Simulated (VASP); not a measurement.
ZnCu2SiSe4:

```
Zn Si Cu Se
1.0
     7.83387    0.00000    0.00000
     0.00000    6.84399    0.00000
     0.00000    0.00000    6.51110
Zn Si Cu Se
2 2 4 8
Direct
  0.50000 0.34938 0.65660
  0.00000 0.65062 0.15660
  0.50000 0.67029 0.15525
  0.00000 0.32971 0.65525
  0.25283 0.17412 0.16317
  0.74717 0.17412 0.16317
  0.24717 0.82588 0.66317
  0.75283 0.82588 0.66317
  0.50000 0.35006 0.03950
  0.00000 0.64994 0.53951
  0.50000 0.68270 0.51323
  0.00000 0.31730 0.01323
  0.24015 0.16243 0.53509
  0.75985 0.16243 0.53509
  0.25985 0.83757 0.03509
  0.74015 0.83757 0.03509
```

The cell is a database's computed one.

| Property | Result |
| --- | --- |
| Program | VASP 6.6.1 |
| Task | relaxation of cell and atoms |
| Functional | LDA |
| Potentials or basis | VASP PAW LDA potentials, release 64 (Zn, Si, Cu, Se) |
| Cutoff | 600 eV |
| k mesh | 4 × 4 × 4 |
| Occupations | gaussian, width 0.03 eV |
| Spin | no spin polarisation |

At the start: pressure -5.1 GPa; volume 21.82 Å³/atom.

Where does the relaxation end?

Over 18 steps the energy falls by 30.1 meV/atom and the volume is 20.16 Å³/atom (-7.6 %); space group Pmn2_1 (No. 31, to 0.05 Å).

Step by step:
| step | energy change (eV) | largest force (eV/Å) | pressure (GPa) | volume (Å³) |
| --- | --- | --- | --- | --- |
| 1 | 0.0000 | 0.1783 | -5.14 | 349.09 |
| 2 | -0.3948 | 0.3950 | 2.36 | 314.90 |
| 3 | -0.4514 | 0.3298 | 0.05 | 323.19 |
| 4 | -0.4749 | 0.1293 | 0.07 | 322.61 |
| 5 | -0.4790 | 0.0490 | 0.05 | 322.25 |
| 6 | -0.4789 | 0.0485 | 0.06 | 322.23 |
| 7 | -0.4797 | 0.0345 | -0.04 | 322.59 |
| 8 | -0.4799 | 0.0260 | -0.10 | 322.81 |
| 9 | -0.4803 | 0.0226 | -0.01 | 322.46 |
| 10 | -0.4804 | 0.0338 | 0.07 | 322.12 |
| 11 | -0.4804 | 0.0287 | 0.05 | 322.25 |
| 12 | -0.4807 | 0.0278 | 0.03 | 322.36 |
| 13 | -0.4808 | 0.0270 | -0.04 | 322.54 |
| 14 | -0.4809 | 0.0132 | 0.02 | 322.36 |
| 15 | -0.4809 | 0.0127 | 0.07 | 322.36 |
| 16 | -0.4809 | 0.0080 | -0.11 | 322.81 |
| 17 | -0.4810 | 0.0104 | -0.02 | 322.51 |
| 18 | -0.4810 | 0.0065 | -0.02 | 322.49 |

Final structure:
```
Zn Si Cu Se
1.0
     7.63334    0.00000    0.00000
     0.00000    6.65063    0.00000
     0.00000    0.00000    6.35249
Zn Si Cu Se
2 2 4 8
Direct
  0.50000 0.34695 0.65513
  0.00000 0.65305 0.15513
  0.50000 0.66859 0.15514
  0.00000 0.33141 0.65514
  0.25226 0.17324 0.16479
  0.74774 0.17324 0.16479
  0.24774 0.82676 0.66479
  0.75226 0.82676 0.66479
  0.50000 0.34403 0.03749
  0.00000 0.65597 0.53749
  0.50000 0.68278 0.51683
  0.00000 0.31722 0.01683
  0.24200 0.16044 0.53346
  0.75800 0.16044 0.53346
  0.25800 0.83956 0.03346
  0.74200 0.83956 0.03346
```

Time and hardware: the LDA cell relaxation behind this (16 atoms in its input) took 89 min of wall time on 4 MPI ranks of Intel Xeon Platinum 8259CL (Skylake/Cascade Lake). Command: `mpirun -np 4 vasp_std > vasp.out`. The host was shared, so the time is rough.
